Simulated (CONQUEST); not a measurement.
# Al3Cu2 (P-3m1) in CONQUEST: reference runs

How does Al3Cu2 come out in PBE? The cell is run as given and disturbed.

Program: CONQUEST 1.3. These are calculated values, not measurements. Logs are shortened: lines on timing, memory, paths and dates and some standing lists are left out, and cuts for length are marked.

### 1 The structure

The structure is trigonal, space group P-3m1 (No. 164). Conventional cell: a = 4.092 Å, b = 4.092 Å, c = 4.993 Å, α = 90.00°, β = 90.00°, γ = 120.00°. Cu (site symmetry 3m) has 8 Al at 2.44 to 2.55 Å as nearest neighbours. Around Al (site symmetry 3m) lie 5 Cu at 2.44 to 2.55 Å and 3 Al at 2.80 Å. Around Al (site symmetry -3m) lie 6 Cu at 2.49 Å.

The cell comes from a database or a generator and needn't be the stable form of this composition.

### 2 Single point, PBE

Conquest_input

```
IO.Title Al3Cu2
IO.Coordinates coords.dat
IO.FractionalAtomicCoords T
IO.Iprint 2
IO.Iprint_init 1
General.NumberOfSpecies 2
General.PseudopotentialType hamann
AtomMove.TypeOfRun static
AtomMove.FullStress T
Grid.GridCutoff 150
DM.SolutionMethod diagon
Diag.MPMesh T
Diag.GammaCentred T
Diag.MPMeshX 7
Diag.MPMeshY 6
Diag.MPMeshZ 4
Diag.kT 0.00183747
minE.SCTolerance 1e-6
SC.MaxIters 100
IO.AtomChargeOutput T
IO.DumpChargeDensity T
IO.DumpESPot T
%block ChemicalSpeciesLabel
1 63.550 Cu
2 26.980 Al
%endblock
```

coords.dat

```
    7.7326679091     0.0000000000     0.0000000000
    0.0000000000     9.4349843439     0.0000000000
    0.0000000000     0.0000000000    13.3933736959
10
  0.0000000000   0.1604878700   0.3333333330 1 T T T
  0.5000000000   0.1604878700   0.8333333330 1 T T T
  0.0000000000   0.8395121300   0.6666666670 1 T T T
  0.5000000000   0.8395121300   0.1666666670 1 T T T
  0.0000000000   0.6500746500   0.3333333330 2 T T T
  0.5000000000   0.6500746500   0.8333333330 2 T T T
  0.0000000000   0.3499253500   0.6666666670 2 T T T
  0.5000000000   0.3499253500   0.1666666670 2 T T T
  0.0000000000   0.0000000000   0.0000000000 2 T T T
  0.5000000000   0.0000000000   0.5000000000 2 T T T
```

Potentials or basis: PseudoDojo NC PBE, DZP, grid cutoff 150 Ha.

Launch:

```
$ OMP_NUM_THREADS=1 Conquest
```

Log:

```text
Simulation cell dimensions:     7.7327 a0 x     9.4350 a0 x    13.3934 a0

      Atomic coordinates (a0)
         Atom         X         Y         Z  Species
            1    0.0000    1.5142    4.4645        1
            2    3.8663    1.5142   11.1611        1
            3    0.0000    7.9208    8.9289        1
            4    3.8663    7.9208    2.2322        1
            5    0.0000    6.1334    4.4645        2
            6    3.8663    6.1334   11.1611        2
            7    0.0000    3.3015    8.9289        2
            8    3.8663    3.3015    2.2322        2
            9    0.0000    0.0000    0.0000        2
           10    3.8663    0.0000    6.6967        2

         Monkhorst-Pack mesh:   7 x   6 x   4 gamma-centred
        This calculation includes non-local pseudopotentials,
         with a maximum core radius of      8.23709393

    Job title: Al3Cu2
    Job to be run: static calculation

[... 5 lines left out ...]
      Using Fermi-Dirac smearing

    Integration grid size:     48 x   60 x   80

    Integration grid spacing:  0.161 a0 x 0.157 a0 x 0.167 a0

    Number of species:  2
    --------------------------------------------------------
    |   #  mass (au)  Charge (e)  SF Rad (a0)  NSF  Label  |
    --------------------------------------------------------
    |   1     63.550      19.000        7.366   19  Cu     |
    |   2     26.980       3.000        8.538   13  Al     |
    --------------------------------------------------------
          SCF tolerance:                 0.00000100
          SCF iterations:               100

    The functional used will be GGA PBE96

           radial cut-off to be used is taken to be max PAO cut-off radius for this species:    7.116190

           greatest ang. mom. for making density from PAOs:  2

           radial cut-off to be used is taken to be max PAO cut-off radius for this species:    8.237094

           greatest ang. mom. for making density from PAOs:  2
    Minimum blocs/proc is     3600. Maximum blocs/proc is     3600
    set_atom_dens: In set_atomic_density, electrons :      94.000000000000
 matrix_size & matrix_size_padH =          154         154

    Screened ion int: energy:    -659.900639910743 Ha

    new_SC_potl: Starting.  Tolerance:  0.10000E-05

    PulayMixSC: Starting Pulay mixing, A_up =  0.500 A_dn =  0.500
    PulayMixSC: Spin non-polarised calculation.
          Harris-Foulkes Energy            :      -772.695081326390891 Ha
          GroundState Energy (E-(1/2)TS)   :      -772.695493944972327 Ha
          Free Energy (E-TS)               :      -772.695906563553876 Ha
          DFT Total Energy                 :      -770.497874142262617 Ha
          Total number of electrons        :        94.000000000006168
    PulayMixSC: Pulay iteration     1 residual:              0.79244E-02
          Harris-Foulkes Energy            :      -773.028330372948631 Ha
          GroundState Energy (E-(1/2)TS)   :      -773.028953243000274 Ha
          Free Energy (E-TS)               :      -773.029576113051803 Ha
          DFT Total Energy                 :      -771.121520582953963 Ha
          Total number of electrons        :        94.000097005819882
    PulayMixSC: Pulay iteration     2 residual:              0.64239E-02
          Harris-Foulkes Energy            :      -772.352918291782657 Ha
          GroundState Energy (E-(1/2)TS)   :      -772.353274851222409 Ha
          Free Energy (E-TS)               :      -772.353631410662160 Ha
          DFT Total Energy                 :      -772.237469099431223 Ha
          Total number of electrons        :        94.000131507826666
    PulayMixSC: Pulay iteration     3 residual:              0.16856E-02
          Harris-Foulkes Energy            :      -772.320086526434807 Ha
          GroundState Energy (E-(1/2)TS)   :      -772.320392630041397 Ha
          Free Energy (E-TS)               :      -772.320698733647987 Ha
          DFT Total Energy                 :      -772.316671429638291 Ha
          Total number of electrons        :        94.000172471702967
    PulayMixSC: Pulay iteration     4 residual:              0.31360E-03
          Harris-Foulkes Energy            :      -772.320613138767158 Ha
          GroundState Energy (E-(1/2)TS)   :      -772.320923797246451 Ha
          Free Energy (E-TS)               :      -772.321234455725858 Ha
          DFT Total Energy                 :      -772.312768527913704 Ha
          Total number of electrons        :        94.000200130672283
    PulayMixSC: Pulay iteration     5 residual:              0.44579E-03
          Harris-Foulkes Energy            :      -772.318957373436433 Ha
          GroundState Energy (E-(1/2)TS)   :      -772.319280899777937 Ha
          Free Energy (E-TS)               :      -772.319604426119440 Ha
          DFT Total Energy                 :      -772.318014827711295 Ha
          Total number of electrons        :        94.000213325621658
    PulayMixSC: Pulay iteration     6 residual:              0.16524E-03
          Harris-Foulkes Energy            :      -772.318749282920862 Ha
          GroundState Energy (E-(1/2)TS)   :      -772.319070077532047 Ha
          Free Energy (E-TS)               :      -772.319390872143231 Ha
          DFT Total Energy                 :      -772.318641128028958 Ha
          Total number of electrons        :        94.000212288636220
    PulayMixSC: Pulay iteration     7 residual:              0.56514E-04
          Harris-Foulkes Energy            :      -772.318724887044937 Ha
          GroundState Energy (E-(1/2)TS)   :      -772.319044260086912 Ha
          Free Energy (E-TS)               :      -772.319363633129001 Ha
          DFT Total Energy                 :      -772.318724776464933 Ha
          Total number of electrons        :        94.000210877372339
    PulayMixSC: Pulay iteration     8 residual:              0.16619E-05
          Harris-Foulkes Energy            :      -772.318724968696870 Ha
          GroundState Energy (E-(1/2)TS)   :      -772.319044357459461 Ha
          Free Energy (E-TS)               :      -772.319363746221939 Ha
          DFT Total Energy                 :      -772.318724966070931 Ha
          Total number of electrons        :        94.000211025920919
    PulayMixSC: Pulay iteration     9 residual:              0.25761E-06
    PulayMixSC: Reached SCF tolerance of  0.25761E-06 after      9 iterations
      | Number of electrons      =        94.000211
      |* band energy as 2Tr[K.H] =      -125.890492145251571 Ha
      |  screened ion-ion energy =      -659.900639910742939 Ha
      |  Ha correction           =        10.324533363695746 Ha
      |  XC correction           =         3.147898651685628 Ha
      | GS Energy as E-(1/2)TS   =      -772.319044357459461 Ha
      | Free Energy as E-TS      =      -772.319363746221939 Ha
      |* Harris-Foulkes energy   =      -772.318724968696870 Ha
      |* DFT total energy        =      -772.318724966070931 Ha
      |  estimated accuracy      =        -0.000000002625939 Ha

    force: Forces on atoms (Ha/a0)
    force:  Atom   X              Y              Z
    force:     1   0.0000000000   0.0024028511  -0.0002335890
    force:     2  -0.0000000000   0.0024028511  -0.0002335890
    force:     3  -0.0000000000  -0.0024028511   0.0002335890
    force:     4  -0.0000000000  -0.0024028511   0.0002335890
    force:     5   0.0000000000  -0.0038228114   0.0000924060
    force:     6   0.0000000000  -0.0038228114   0.0000924060
    force:     7   0.0000000000   0.0038228114  -0.0000924059
    force:     8   0.0000000000   0.0038228114  -0.0000924059
    force:     9  -0.0000000000   0.0000000000   0.0000000000
    force:    10  -0.0000000000   0.0000000000  -0.0000000000

    force: Maximum force :        0.00382281(Ha/a0) on atom         5 in y direction
    force: Force Residual:        0.00286012 Ha/a0
    force: Total stress:         -6.11716335     0.00000000    -0.00000000 GPa
                            -0.00000000    -5.75024325    -0.49030198
                            -0.00000000    -0.49030192    -5.77027085
    force: Average pressure:      5.87922582 GPa

    force: Finished force
    get_E_and_F: Change in energy during last step of electronic optimisation: -0.81652E-07

    BIBLIOGRAPHY: Please consider citing the following references in the conquest.bib file

    CONQUEST:         Bowler2002pt, Miyazaki2004, Nakata2020
    Basis:            Bowler2019
    DM:               Bowler:2006xr
    Pseudopotentials: Hamann2013, Bowler2019
    XC functional:    Perdew1996
```

Wall time 4.5 min (1 thread of AMD EPYC 9B14 (Zen 4), shared host); peak memory 2.9 GiB.

What came out:

```
Free energy            : -21015.8805 eV
Pressure               : 5.9 GPa
Largest force          : 0.197 eV/Å
Band gap on the k mesh : none (metal or under the smearing width)
Mulliken charges       : Cu -0.85; Al +0.58, +0.54 e
```

Forces in eV/Å, atoms in the order of the input:
```
Cu   0.000  0.124 -0.012
Cu   0.000  0.124 -0.012
Cu   0.000 -0.124  0.012
Cu   0.000 -0.124  0.012
Al   0.000 -0.197  0.005
Al   0.000 -0.197  0.005
Al   0.000  0.197 -0.005
Al   0.000  0.197 -0.005
Al   0.000  0.000  0.000
Al   0.000  0.000  0.000
```

Stress tensor (GPa, compression positive):
```
6.12 0.00 0.00
0.00 5.75 0.49
0.00 0.49 5.77
```

Caveat: Mulliken charges move with the basis; the box holds several primitive cells, so bands are folded and the points are those of the box's own zone; the basis of atomic orbitals isn't converged, which shifts pressures, moduli and gaps.

### 3 Single point, PBE (atoms moved at random, drawn with an rms of 0.05 Å)

Changes to Conquest_input since step 2:

```diff
@@ -20,4 +20,2 @@
 IO.AtomChargeOutput T
-IO.DumpChargeDensity T
-IO.DumpESPot T
 %block ChemicalSpeciesLabel
```

coords.dat

```
    7.7326679091     0.0000000000     0.0000000000
    0.0000000000     9.4349843439     0.0000000000
    0.0000000000     0.0000000000    13.3933736959
10
  0.4969270000   0.1676770000   0.8348930000 1 T T T
  0.9969270000   0.1676770000   0.3348930000 1 T T T
  0.4992370000   0.8410520000   0.1643060000 1 T T T
  0.9992370000   0.8410520000   0.6643060000 1 T T T
  0.4929125000   0.6548700000   0.8299865000 2 T T T
  0.9929125000   0.6548700000   0.3299865000 2 T T T
  0.4922030000   0.3503880000   0.1711140000 2 T T T
  0.9922030000   0.3503880000   0.6711140000 2 T T T
  0.4958830000   0.9997990000   0.5090630000 2 T T T
  0.9958830000   0.9997990000   0.0090630000 2 T T T
```

Potentials or basis: PseudoDojo NC PBE, DZP, grid cutoff 150 Ha.

Launch:

```
$ OMP_NUM_THREADS=1 Conquest
```

Log:

```text
Simulation cell dimensions:     7.7327 a0 x     9.4350 a0 x    13.3934 a0

      Atomic coordinates (a0)
         Atom         X         Y         Z  Species
            1    3.8426    1.5820   11.1820        1
            2    7.7089    1.5820    4.4853        1
            3    3.8604    7.9353    2.2006        1
            4    7.7268    7.9353    8.8973        1
            5    3.8115    6.1787   11.1163        2
            6    7.6779    6.1787    4.4196        2
            7    3.8060    3.3059    2.2918        2
            8    7.6724    3.3059    8.9885        2
            9    3.8345    9.4331    6.8181        2
           10    7.7008    9.4331    0.1214        2

         Monkhorst-Pack mesh:   7 x   6 x   4 gamma-centred
        This calculation includes non-local pseudopotentials,
         with a maximum core radius of      8.23709393

    Job title: Al3Cu2
    Job to be run: static calculation

    Ground state search:
      Support functions represented with PAO basis
      1:1 PAO to SF mapping
      Non-spin-polarised electrons
      Solving for the K matrix using diagonalisation
      Using Fermi-Dirac smearing

    Integration grid size:     48 x   60 x   80

    Integration grid spacing:  0.161 a0 x 0.157 a0 x 0.167 a0

    Number of species:  2
    --------------------------------------------------------
[... 75 lines left out ...]
          Harris-Foulkes Energy            :      -772.316675684276333 Ha
          GroundState Energy (E-(1/2)TS)   :      -772.316981389277657 Ha
          Free Energy (E-TS)               :      -772.317287094279095 Ha
          DFT Total Energy                 :      -772.316675595376410 Ha
          Total number of electrons        :        94.000210561691247
    PulayMixSC: Pulay iteration     9 residual:              0.10636E-05
          Harris-Foulkes Energy            :      -772.316675580214905 Ha
          GroundState Energy (E-(1/2)TS)   :      -772.316981280624191 Ha
          Free Energy (E-TS)               :      -772.317286981033476 Ha
          DFT Total Energy                 :      -772.316675572977829 Ha
          Total number of electrons        :        94.000210902147515
    PulayMixSC: Pulay iteration    10 residual:              0.49716E-06
    PulayMixSC: Reached SCF tolerance of  0.49716E-06 after     10 iterations
      | Number of electrons      =        94.000211
      |* band energy as 2Tr[K.H] =      -125.910808324875262 Ha
      |  screened ion-ion energy =      -659.874246326606112 Ha
      |  Ha correction           =        10.320004211934270 Ha
      |  XC correction           =         3.148424424853153 Ha
      | GS Energy as E-(1/2)TS   =      -772.316981280624191 Ha
      | Free Energy as E-TS      =      -772.317286981033476 Ha
      |* Harris-Foulkes energy   =      -772.316675580214905 Ha
      |* DFT total energy        =      -772.316675572977829 Ha
      |  estimated accuracy      =        -0.000000007237077 Ha

    force: Forces on atoms (Ha/a0)
    force:  Atom   X              Y              Z
    force:     1  -0.0011155976   0.0000229779   0.0051822971
    force:     2  -0.0011155976   0.0000229779   0.0051822971
    force:     3  -0.0024441040  -0.0026986960   0.0046488162
    force:     4  -0.0024441040  -0.0026986960   0.0046488162
    force:     5   0.0014457942  -0.0043511360   0.0030704176
    force:     6   0.0014457942  -0.0043511360   0.0030704176
    force:     7   0.0012284473   0.0057343901  -0.0015233531
    force:     8   0.0012284473   0.0057343901  -0.0015233531
    force:     9   0.0010250714   0.0012657751  -0.0114150705
    force:    10   0.0010250714   0.0012657751  -0.0114150705

    force: Maximum force :        0.01141507(Ha/a0) on atom        10 in z direction
    force: Force Residual:        0.00725382 Ha/a0
    force: Total stress:         -6.66435774     0.00316810     0.07173686 GPa
                             0.00316810    -6.11682763    -0.42954357
                             0.07173686    -0.42954357    -5.32426430
    force: Average pressure:      6.03514989 GPa

    force: Finished force
    get_E_and_F: Change in energy during last step of electronic optimisation:  0.10406E-06

    BIBLIOGRAPHY: Please consider citing the following references in the conquest.bib file

    CONQUEST:         Bowler2002pt, Miyazaki2004, Nakata2020
    Basis:            Bowler2019
    DM:               Bowler:2006xr
    Pseudopotentials: Hamann2013, Bowler2019
    XC functional:    Perdew1996
```

Wall time 4.7 min (1 thread of AMD EPYC 9B14 (Zen 4), shared host); peak memory 2.9 GiB.

Results:

| Item | Value |
| --- | --- |
| Free energy | -21015.8240 eV |
| Pressure | 6.0 GPa |
| Largest force | 0.593 eV/Å |
| Band gap on the k mesh | none (metal or under the smearing width) |
| Mulliken charges | Cu -0.85, -0.86; Al +0.59, +0.58, +0.53 e |

Forces in eV/Å, atoms in the order of the input:
```
Cu  -0.057  0.001  0.266
Cu  -0.057  0.001  0.266
Cu  -0.126 -0.139  0.239
Cu  -0.126 -0.139  0.239
Al   0.074 -0.224  0.158
Al   0.074 -0.224  0.158
Al   0.063  0.295 -0.078
Al   0.063  0.295 -0.078
Al   0.053  0.065 -0.587
Al   0.053  0.065 -0.587
```

Caveat: Mulliken charges move with the basis; the box holds several primitive cells, so bands are folded and the points are those of the box's own zone; the basis of atomic orbitals isn't converged, which shifts pressures, moduli and gaps.
